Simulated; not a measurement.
## Li2O: stiffness from a series of strains

```
CELL_PARAMETERS angstrom
0.00000 2.30950 2.30950
2.30950 0.00000 2.30950
2.30950 2.30950 0.00000
ATOMIC_POSITIONS crystal
Li 0.25000 0.25000 0.25000
Li 0.75000 0.75000 0.75000
O 0.00000 0.00000 0.00000
```

Atom numbers follow the list: Li1, Li2, O3.

The cell is COD entry 1011372, as deposited and not checked against the literature; nothing was relaxed.

Method: DFT, PBEsol, all-electron LAPW, scalar-relativistic.

Settings: a Γ-centred 9×9×9 k mesh, Fermi–Dirac smearing of 0.03 eV, basis error target 0.5 meV/atom, no spin polarisation.

The strain is applied along the Cartesian axes of the cell as listed (γ is the engineering shear, twice εxy = εyz = εzx). Fractional coordinates are held (clamped ions).

σ is the change of stress from the unstrained cell, whose pressure is -2.13 GPa (positive in compression); in σ tension is positive, so slopes are stress–strain coefficients at that pressure.

Only quantities that a quadratic follows smoothly over the whole series are listed; rougher ones are left out.

```
      γ  σxy (GPa)
-0.0200      -1.12
-0.0100      -0.55
 0.0000       0.00
 0.0200       1.03
```

(1) Fit the series and read off the stiffness at zero strain.

(2) One run, at γ = 0.0100, is withheld. Predict its row.

## Answers

(1) Least-squares fits y = p0 + p1 x + p2 x² to the rows give σxy (GPa): p1 = 53.8, p2 = -110. So C44 (clamped ions) = 54 GPa.

(2) The fits give 0.53; the run gave 0.53.

Run times: 5 timed runs behind this (inputs of 3 atoms) needed 6.7 to 13 s of wall time each (median 13 s), on one thread of Arm Neoverse V1 or Arm Neoverse V2. Launch command: `dft run input.yaml --threads 1 --pin off --max-ram 4096MiB --backend cpu --events-out ev --progress --plain --runs-dir out`. The hosts were shared, so the times are rough. The program was a development build.
